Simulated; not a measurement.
Input for the program (plane-wave DFT, PAW):

```yaml
crystal:
  lattice:
    - [1.489510712, 0.8599694105, 5.3196602667]
    - [-1.489510712, 0.8599694105, 5.3196602667]
    - [0.0, -1.7199388211, 5.3196602666]
  atoms:
    - { symbol: Na, position: [0.0, 0.0, 0.0] }
    - { symbol: Co, position: [0.5, 0.5, 0.5] }
    - { symbol: O, position: [0.2284974995, 0.2284974995, 0.2284974995] }
    - { symbol: O, position: [0.7715025005, 0.7715025005, 0.7715025005] }
basis:
  ecutwfc: 420
kpoints:
  mp_grid: { grid: [12, 12, 12] }
hamiltonian:
  xc: pbe
scf:
  occupations: { method: gaussian, width: 0.02 }
output:
  forces: true
  stress: true
  eigenvalues: true
relax:
  adjacent_minimum: "off"
  f_tol: 0.01
  max_steps: 30
  cell: { stress_tol: 0.1, fix: [volume] }
```

Command:
```bash
dft run input.yaml --threads 1 --pin off --max-ram 2560MiB --backend cpu --events-out ev --progress --plain --runs-dir out
```

All numbers below come from an electronic-structure code, DFT PBE, scalar-relativistic, plane waves, PAW.

Abridged output:

```
Pseudopotentials: kind: paw
Pseudopotential: Na, paw, valence charge 9, recommended cutoff 420 eV (normal)
Pseudopotential: Co, paw, valence charge 17, recommended cutoff 420 eV (normal)
Pseudopotential: O, paw, valence charge 6, recommended cutoff 420 eV (normal)
Functional definition: PBE
Crystal: 4 atoms, lattice volume = 40.885 Å³
Basis set: ecut = 420 eV, 785 PW (Γ), FFT grids on a1−a3, a2−a3, a3, exchange–correlation on 40×40×80 points (8 copies of the dense FFT grid, shifted against one another)
Bands: 23, of which v1, the nominal top of the filled ones, is band 19 counted from 1 (18 counted from 0)
Symmetry: 12 space group operations
Space group: R-3m (ITA 166), of the structure as read, at distance tolerance 3.4e-5 Å
k-points: 189 of 1728
Initial density: superposition of atomic densities (neutral atoms: chi_scale 0, normalization atom), corrected by the library's trained network
Initial wavefunctions: pseudopotential atomic-orbital guess
Functional: x = pbe(κ = 0.804, μ = 0.21951497), c = pbe(β = 0.06672455)
SCF iter   1: F=—  HF=-7747.664555 eV  |F-HF|=—  |Δ(HF+E_count)|=         —  Δρ=2.81e-3  dr2=2.04e-3  ethr=1.77e-3  ⟨swp⟩=5.3  Hψ=16793  notcnv=0
SCF iter   2: F=—  HF=-7747.667208 eV  |F-HF|=—  |Δ(HF+E_count)|=   2.65e-3  Δρ=5.78e-3  dr2=1.07e-2  ethr=5.37e-6  ⟨swp⟩=2.9  Hψ=11033  notcnv=0
SCF iter   3: F=—  HF=-7747.666241 eV  |F-HF|=—  |Δ(HF+E_count)|=   9.67e-4  Δρ=2.39e-3  dr2=1.48e-3  ethr=5.37e-6  ⟨swp⟩=2.0  Hψ=8499  notcnv=0
SCF iter   4: F=—  HF=-7747.666223 eV  |F-HF|=—  |Δ(HF+E_count)|=   1.76e-5  Δρ=6.38e-4  dr2=7.39e-5  ethr=3.90e-6  ⟨swp⟩=2.0  Hψ=4953  notcnv=0
SCF iter   5: F=—  HF=-7747.666257 eV  |F-HF|=—  |Δ(HF+E_count)|=   3.39e-5  Δρ=9.08e-5  dr2=2.07e-6  ethr=1.94e-7  ⟨swp⟩=2.5  Hψ=6443  notcnv=0
SCF iter   6: F=-7747.666258 eV  HF=-7747.666258 eV  |F-HF|=6.03e-8  |Δ(HF+E_count)|=   9.99e-7  Δρ=2.06e-5  dr2=7.09e-8  ethr=2.63e-10  ⟨swp⟩=3.2  Hψ=18454  notcnv=0
SCF 1 converged in 6 iterations: F = -7747.666258 eV  dr2 = 7.09e-8
relax step   1: F+E_penalty+E_count = -7747.66625827 eV  Δ(F+E_penalty+E_count) = +0.000e0 eV  max|allowed force component| = 2.025e-1 eV/Å  Δτ_max = 0.0000 Å  P = -7.748 GPa  Ω = 40.885 Å³  fix = [volume]  reactions: volume -7.748 GPa (6 SCF iters, dr2 threshold 1.00e-7 eV, accepted)
Initial density: handed on by an earlier stage of this run
Initial wavefunctions: those handed on with the density
SCF iter   1: F=—  HF=-7747.668643 eV  |F-HF|=—  |Δ(HF+E_count)|=         —  Δρ=1.37e-3  dr2=4.24e-4  ethr=1.13e-6  ⟨swp⟩=2.1  Hψ=21440  notcnv=0
SCF iter   2: F=—  HF=-7747.668867 eV  |F-HF|=—  |Δ(HF+E_count)|=   2.23e-4  Δρ=2.76e-3  dr2=2.46e-3  ethr=1.12e-6  ⟨swp⟩=2.0  Hψ=6903  notcnv=0  recentre
SCF iter   3: F=—  HF=-7747.668594 eV  |F-HF|=—  |Δ(HF+E_count)|=   2.73e-4  Δρ=7.45e-4  dr2=1.17e-4  ethr=1.12e-6  ⟨swp⟩=2.0  Hψ=6649  notcnv=0
SCF iter   4: F=—  HF=-7747.668564 eV  |F-HF|=—  |Δ(HF+E_count)|=   3.00e-5  Δρ=1.75e-4  dr2=2.67e-6  ethr=3.08e-7  ⟨swp⟩=2.2  Hψ=5608  notcnv=0
SCF iter   5: F=-7747.668566 eV  HF=-7747.668566 eV  |F-HF|=1.12e-7  |Δ(HF+E_count)|=   2.09e-6  Δρ=4.22e-5  dr2=1.85e-7  ethr=1.05e-9  ⟨swp⟩=3.2  Hψ=18248  notcnv=0
SCF 2 converged in 5 iterations: F = -7747.668566 eV  dr2 = 1.85e-7
relax step   2: F+E_penalty+E_count = -7747.66856596 eV  Δ(F+E_penalty+E_count) = -2.308e-3 eV  max|allowed force component| = 1.005e-1 eV/Å  Δτ_max = 0.0066 Å  P = -7.339 GPa  Ω = 40.885 Å³  energy of the carried Pulay correction = -2.761e-17 eV  fix = [volume]  reactions: volume -7.339 GPa (5 SCF iters, dr2 threshold 4.00e-7 eV, accepted)
Basis set: ecut = 420 eV, 791 PW (Γ), FFT grids on a1−a3, a2−a3, a3, exchange–correlation on 40×40×80 points (8 copies of the dense FFT grid, shifted against one another)
SCF iter   1: F=—  HF=-7747.669380 eV  |F-HF|=—  |Δ(HF+E_count)|=         —  Δρ=1.36e-3  dr2=3.97e-4  ethr=1.05e-6  ⟨swp⟩=2.1  Hψ=21395  notcnv=0
SCF iter   2: F=—  HF=-7747.669561 eV  |F-HF|=—  |Δ(HF+E_count)|=   1.82e-4  Δρ=2.63e-3  dr2=2.23e-3  ethr=1.04e-6  ⟨swp⟩=2.0  Hψ=6851  notcnv=0
SCF iter   3: F=—  HF=-7747.669319 eV  |F-HF|=—  |Δ(HF+E_count)|=   2.42e-4  Δρ=6.87e-4  dr2=1.28e-4  ethr=1.04e-6  ⟨swp⟩=2.0  Hψ=7929  notcnv=0
SCF iter   4: F=—  HF=-7747.669306 eV  |F-HF|=—  |Δ(HF+E_count)|=   1.32e-5  Δρ=1.53e-4  dr2=1.99e-6  ethr=3.37e-7  ⟨swp⟩=2.0  Hψ=4914  notcnv=0
SCF iter   5: F=-7747.669307 eV  HF=-7747.669307 eV  |F-HF|=6.65e-8  |Δ(HF+E_count)|=   1.62e-6  Δρ=4.19e-5  dr2=1.99e-7  ethr=1.05e-9  ⟨swp⟩=5.5  Hψ=18869  notcnv=0
SCF 3 converged in 5 iterations: F = -7747.669307 eV  dr2 = 1.99e-7
relax step   3: F+E_penalty+E_count = -7747.66930747 eV  Δ(F+E_penalty+E_count) = -7.415e-4 eV  max|allowed force component| = 1.271e-3 eV/Å  Δτ_max = 0.0065 Å  P = -6.929 GPa  Ω = 40.885 Å³  energy of the carried Pulay correction = +5.521e-17 eV  fix = [volume]  reactions: volume -6.929 GPa (5 SCF iters, dr2 threshold 4.00e-7 eV, accepted)
Initial wavefunctions: pseudopotential atomic-orbital guess (no wavefunctions were taken with the density)
SCF iter   1: F=—  HF=-7747.668956 eV  |F-HF|=—  |Δ(HF+E_count)|=         —  Δρ=2.57e-4  dr2=7.35e-7  ethr=6.15e-8  ⟨swp⟩=3.1  Hψ=29613  notcnv=0
SCF iter   2: F=—  HF=-7747.669299 eV  |F-HF|=—  |Δ(HF+E_count)|=   3.44e-4  Δρ=1.31e-4  dr2=3.86e-7  ethr=1.93e-9  ⟨swp⟩=2.1  Hψ=6583  notcnv=0
SCF iter   3: F=—  HF=-7747.669398 eV  |F-HF|=—  |Δ(HF+E_count)|=   9.83e-5  Δρ=1.09e-4  dr2=3.05e-6  ethr=1.02e-9  ⟨swp⟩=2.0  Hψ=7938  notcnv=0  recentre
SCF iter   4: F=—  HF=-7747.669413 eV  |F-HF|=—  |Δ(HF+E_count)|=   1.56e-5  Δρ=4.74e-6  dr2=1.04e-9  ethr=1.02e-9  ⟨swp⟩=2.3  Hψ=6566  notcnv=0
SCF iter   5: F=-7747.669413 eV  HF=-7747.669413 eV  |F-HF|=1.64e-9  |Δ(HF+E_count)|=   1.20e-7  Δρ=9.39e-7  dr2=1.47e-10  ethr=1.00e-12  ⟨swp⟩=5.0  Hψ=17730  notcnv=0
SCF 4 converged in 5 iterations: F = -7747.669413 eV  dr2 = 1.47e-10
SCF converged after 5 iterations
Free energy (F): -7747.669413 eV
Harris-Foulkes:  -7747.669413 eV  (|F-HF|=1.64e-9)
Internal energy: -7747.669413 eV  (E = F + TS)
E sigma→0 (E₀):  -7747.669413 eV
Fermi energy:    10.123106 eV
--- Per-component energies (eV) ---
  E_band       = -542.946664
  E_kinetic    = 918.612919
  E_local      = -5650.906291  (includes V_loc(G=0)·N_el)
  E_nonlocal   = 665.402107
  E_hartree    = 2279.000679
  E_xc         = -344.519901
  E_vxc        = -442.237973  (∫ρ·V_xc dr)
  E_paw        = -2090.431638  (= ΣΔE_a)
  E_vpaw       = -591.823496  (= ΣTr[D̂ρ^β])
  E_aug_tail   = 0.004891  (compensation charges beyond the density's cutoff)
  E_ewald      = -3524.832180
  E_smearing   =  0.000000  (= −TS)
--- Forces (eV/Å), atoms counted from 1 ---
  atom   1  Na     0.00000000     0.00000000     0.00000000
  atom   2  Co     0.00000000     0.00000000     0.00000000
  atom   3  O      0.00000000     0.00000000     0.00102856
  atom   4  O      0.00000000     0.00000000    -0.00102856
--- Stress (GPa, compression-positive) ---
       -6.959473       0.000000       0.000000
        0.000000      -6.959473       0.000000
        0.000000       0.000000      -6.856308
  P = ⅓ Tr σ = -6.9251 GPa (-69.251 kbar)
--- Band table (eV; the first three rows and the last of 189) ---
  k-point 0: bands = ["-85.2858", "-48.6059", "-48.6059", "-48.4302", "-41.8159", "-13.7460", "-13.6572", "-13.6572", "-9.7779", "-8.0665", "3.4946", "4.7356", "4.7356", "7.3840", "7.6327", "7.6327", "8.6253", "8.6253", "9.5518", "11.6312", "11.6312", "12.8106", "17.3051"]
  k-point 1: bands = ["-85.2856", "-48.6086", "-48.6066", "-48.4298", "-41.8142", "-13.7399", "-13.6760", "-13.6608", "-9.7054", "-8.0707", "3.5958", "4.6336", "4.7746", "7.1458", "7.4152", "7.4720", "8.7573", "8.8048", "9.5728", "11.4376", "11.5896", "13.1169", "17.5722"]
  k-point 2: bands = ["-85.2850", "-48.6160", "-48.6084", "-48.4287", "-41.8095", "-13.7276", "-13.7223", "-13.6706", "-9.5021", "-8.0824", "3.8696", "4.4176", "4.8824", "6.2085", "7.0194", "7.5987", "8.8817", "9.0748", "9.6004", "11.0099", "11.5024", "13.8849", "18.1462"]
  k-point 188: bands = ["-85.2858", "-48.6059", "-48.6059", "-48.4302", "-41.8159", "-13.7640", "-13.6572", "-13.6572", "-9.6165", "-8.2479", "4.1384", "4.7515", "4.7515", "6.2161", "7.5914", "7.5914", "8.6280", "8.6280", "9.6393", "11.6613", "11.6613", "14.4547", "16.0028"]
--- Relaxed structure (3 steps of the walk, 3 accepted, 1 SCFs on fresh bases) ---
  F+E_penalty+E_count = -7747.66941337 eV   max|allowed force component| = 1.029e-3 eV/Å   (the final SCF, on the basis selected at the relaxed cell)
  cell:  # Å, volume = 40.8848 Å³
    - [1.48664786, 0.85831654, 5.34016817]
    - [-1.48664786, 0.85831654, 5.34016817]
    - [0.0, -1.71663309, 5.34016817]
  atoms:
    - { symbol: Na, position: [0.0, 0.0, 0.0] }
    - { symbol: Co, position: [0.5, 0.5, 0.5] }
    - { symbol: O, position: [0.22768013, 0.22768013, 0.22768013] }
    - { symbol: O, position: [0.77231986, 0.77231986, 0.77231986] }
```

The relaxation met its thresholds.

The run took 33 s on 1 thread of Arm Neoverse V2 (shared host), peak memory 0.44 GiB.